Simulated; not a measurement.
All numbers below come from DFT PBE, scalar-relativistic, plane waves, PAW. All cells share a 420 eV cutoff and Γ-centred k meshes spaced at most about 0.3 Å⁻¹ (about 0.25 or finer for metals, 2π included). Spin is collinear.

Temperature and zero-point effects are left out.

Two relaxed structures of MnMoN₂:

A. (opposed, unequal moments (Mn +1.9, Mo -1.0 μB) on the magnetic atoms; signs in the order of the file + − 0 0)

```yaml
crystal:
  lattice:
    - [-2.02614, 2.43423, 2.67314]
    - [2.02614, -2.43423, 2.67314]
    - [2.02614, 2.43423, -2.67314]
  atoms:
    - { symbol: Mn, position: [0.50000, 0.00000, 0.50000] }
    - { symbol: Mo, position: [0.00000, 0.50000, 0.50000] }
    - { symbol: N, position: [0.86694, 0.00000, 0.86694] }
    - { symbol: N, position: [0.13306, 0.00000, 0.13306] }
```

B. (opposed, unequal moments (Mn +3.4, Mo -0.4 μB) on the magnetic atoms; signs in the order of the file + − 0 0)

```yaml
crystal:
  lattice:
    - [3.59281, 0.00000, 0.00000]
    - [0.00000, 3.59281, 0.00000]
    - [0.00000, 0.00000, 5.10631]
  atoms:
    - { symbol: Mn, position: [0.00000, 0.00000, 0.00000] }
    - { symbol: Mo, position: [0.50000, 0.50000, 0.00000] }
    - { symbol: N, position: [0.50000, 0.50000, 0.38504] }
    - { symbol: N, position: [0.50000, 0.50000, 0.61496] }
```

Task: Which is lower in energy, and by how much?

Result: B is lower, by 280 meV/atom. A has space group Immm (No. 71), 13.2 Å³/atom and no gap on its mesh; B has space group P4/mmm (No. 123), 16.5 Å³/atom and no gap. Counting N atoms around Mn and Mo (those within 1.25 times the shortest such distance or 1.15 times the sum of covalent radii, 1.27 where that leaves under three; the shortest distance is added where it exceeds 1.18 times the sum of covalent radii), A has Mn 2, Mo 4 and B has Mn 8 from 3.2 Å, Mo 2. A and B both hold N–N pairs. The lower one is the more open, so pressure narrows the difference. Even the lower one lies +0.56 eV/atom against the reference forms of the elements (uncorrected), so neither is stable at this level. In A, around Mn lie 2 N at 1.79 Å, 2 Mo at 2.67 Å, 2 N at 3.08 Å and 4 Mo at 3.17 Å; Mo has 4 N at 2.13 Å, 2 Mn at 2.67 Å and 4 Mn at 3.17 Å; around N lie 1 N at 1.30 Å, 1 Mn at 1.79 Å and 2 Mo at 2.13 Å. In B, around Mn lie 4 Mo at 2.54 Å; Mo is surrounded by 2 N at 1.97 Å and 4 Mn at 2.54 Å; N is surrounded by 1 N at 1.17 Å and 1 Mo at 1.97 Å. Both come from invented guesses. The lowest form computed isn't among them: it has space group P6_3/mmc (No. 194), 9.3 Å³/atom, is reached from a Materials Project cell and lies 0.91 eV/atom below the best shown.

Another magnetic order may lie lower. Cells relaxed within their symmetry can be saddle points. Some types were kept out of the candidates beforehand, so the set may lack a known form.
